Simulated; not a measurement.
# YCuO2: further runs on the relaxed cell

One table from this session's results is given with a row withheld; the runs are named, their logs left out.

Program: an electronic-structure code. Level of theory: DFT PBE, scalar-relativistic, plane waves, PAW. These are calculated values, not measurements.

### The starting structure

It takes space group R-3m (No. 166, trigonal). Conventional cell: a = 3.555 Å, b = 3.555 Å, c = 17.124 Å, α = 90.00°, β = 90.00°, γ = 120.00°. Y (site symmetry -3m) is surrounded by 6 O at 2.30 Å. Cu (site symmetry -3m) has 2 O at 1.83 Å as nearest neighbours. O (site symmetry 3m) has 1 Cu at 1.83 Å and 3 Y at 2.30 Å as nearest neighbours.

As a file:

```cif
data_structure
_symmetry_space_group_name_H-M 'P 1'
_symmetry_Int_Tables_number 1
_cell_length_a 6.0659
_cell_length_b 6.0659
_cell_length_c 6.0659
_cell_angle_alpha 34.082
_cell_angle_beta 34.082
_cell_angle_gamma 34.082
_cell_volume 62.48
loop_
_atom_site_label
_atom_site_type_symbol
_atom_site_fract_x
_atom_site_fract_y
_atom_site_fract_z
_atom_site_occupancy
Y1 Y 0.50000 0.50000 0.50000 1
Cu1 Cu 0.00000 0.00000 0.00000 1
O1 O 0.10671 0.10671 0.10671 1
O2 O 0.89329 0.89329 0.89329 1
```

It goes back to an entry of the Materials Project, which need not be the stable form.

This cell was relaxed beforehand with the same method: volume 15.62 Å³/atom, gap on the mesh 2.68 eV.

The first run:

Input file input.yaml:

```yaml
crystal:
  lattice:
    - [1.7776164145, 1.0263073154, 5.7080202962]
    - [-1.7776164145, 1.0263073154, 5.7080202962]
    - [0.0, -2.0526146308, 5.7080202962]
  atoms:
    - { symbol: "Y", position: [0.5, 0.5, 0.5] }
    - { symbol: Cu, position: [0.0, 0.0, 0.0], spin: 1.0 }
    - { symbol: O, position: [0.1067076656, 0.1067076656, 0.1067076656] }
    - { symbol: O, position: [0.8932923344, 0.8932923344, 0.8932923344] }
basis:
  ecutwfc: 500
kpoints:
  mp_grid: { grid: [9, 9, 9] }
  band_path:
    path:
      - [[0.0, 0.0, 0.0], [0.5, 0.5, 0.5], [0.81178109, 0.18821891, 0.5]]
      - [[0.5, -0.18821891, 0.18821891], [0.5, 0.0, 0.0], [0.0, 0.0, 0.0], [0.34410946, -0.34410946, 0.0]]
      - [[0.65589054, 0.0, 0.34410946], [0.5, 0.0, 0.5], [0.0, 0.0, 0.0]]
    npoints: 14
hamiltonian:
  xc: r2scan
scf:
  occupations: { method: gaussian, width: 0.02 }
output:
  forces: true
  stress: true
  eigenvalues: true
  populations: true
  dos: { projected: true, de: 0.02, nscf_kmesh: { grid: [14, 14, 14] } }
  bader: true
magnetization:
  spin_polarized: true
```

Among the steps run: The same geometry with r2SCAN; Band edges anywhere in the zone (r2SCAN); Levels beside the edges (r2SCAN); Level of theory: PBE+U; The same geometry with LDA.

One of the session's tables, all rows but one given; the rest of the session is left out.

| level | gap (eV) | pressure (GPa) |
| --- | --- | --- |
| PBE | 2.66 | 0.0 |
| r2SCAN | ? | ? |
| PBE+U | 3.11 | 0.9 |
| LDA | 2.59 | -8.3 |

**Question.** Estimate the row for r2SCAN.

The run gave: gap (eV): 2.93; pressure (GPa): -2.6. In the column «gap (eV)» it lies between PBE (2.66) and PBE+U (3.11).

All at the geometry relaxed with the first.

Caveats from the session: Warnings in the runs' records: seeded moment not kept, stability check not made.

Timing: 6 of the runs behind this (inputs of 4 atoms) needed 29 s to 3.1 min of wall time each (median 63 s), on one thread (processor not recorded). Among them: LDA single point, 61 s; PBE cell relaxation, 66 s; PBE+U single point, 1.9 min; r2SCAN single point, 3.1 min. Each time covers all that its run computed. The program was a development build.
